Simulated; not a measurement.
# Two-dimensional strain map in ZrO2

Computed with DFT r2SCAN, scalar-relativistic, plane waves, PAW. Settings: plane waves to 500 eV, k-mesh 8×8×8 (Γ-centred), Gaussian smearing 0.05 eV. No spin polarisation. Energies are free energies at this smearing, counted from the undisturbed cell; pressure is positive in compression.

Zero of the scan (as given, not relaxed at this level; it stands at 3.0 GPa; this fluorite-type form isn't the usual structure):

```yaml
crystal:
  lattice:
    - [0.00000, 2.53500, 2.53500]
    - [2.53500, 0.00000, 2.53500]
    - [2.53500, 2.53500, 0.00000]
  atoms:
    - { symbol: Zr, position: [0.00000, 0.00000, 0.00000] }
    - { symbol: O, position: [0.25000, 0.25000, 0.25000] }
    - { symbol: O, position: [0.75000, 0.75000, 0.75000] }
```

The cell is strained by p along both x and y and by q along z, fractional coordinates fixed. Points are written (p, q).

Energy above the undisturbed cell in meV/atom (a dash: not computed):

```csv
p \ q,-0.050,-0.025,0.000,0.025,0.050
-0.050,269.9,195.2,?,136.5,146.7
-0.025,129.0,?,41.2,?,59.0
0.000,63.3,17.9,0.0,6.8,35.8
0.025,61.4,26.4,17.5,31.9,?
0.050,113.3,86.6,84.6,104.7,144.4
```

Question: Fill in the withheld energies.

Answer: (-0.050, 0.000): 151.8; (-0.025, -0.025): 70.5; (-0.025, 0.025): 38.2; (0.025, 0.050): 67.1.

Run times: 25 of the runs behind this (r2SCAN single point; inputs of 3 atoms) took 5.7 to 15 s of wall time each (median 9.7 s), on one thread of Intel Xeon at 2.5 GHz (Skylake/Cascade Lake). Launch command: `dft run input.yaml --threads 1 --pin off --max-ram 2560MiB --backend cpu --events-out ev --progress --plain --runs-dir out`. The hosts were shared, so the times are rough. The program was a development build.
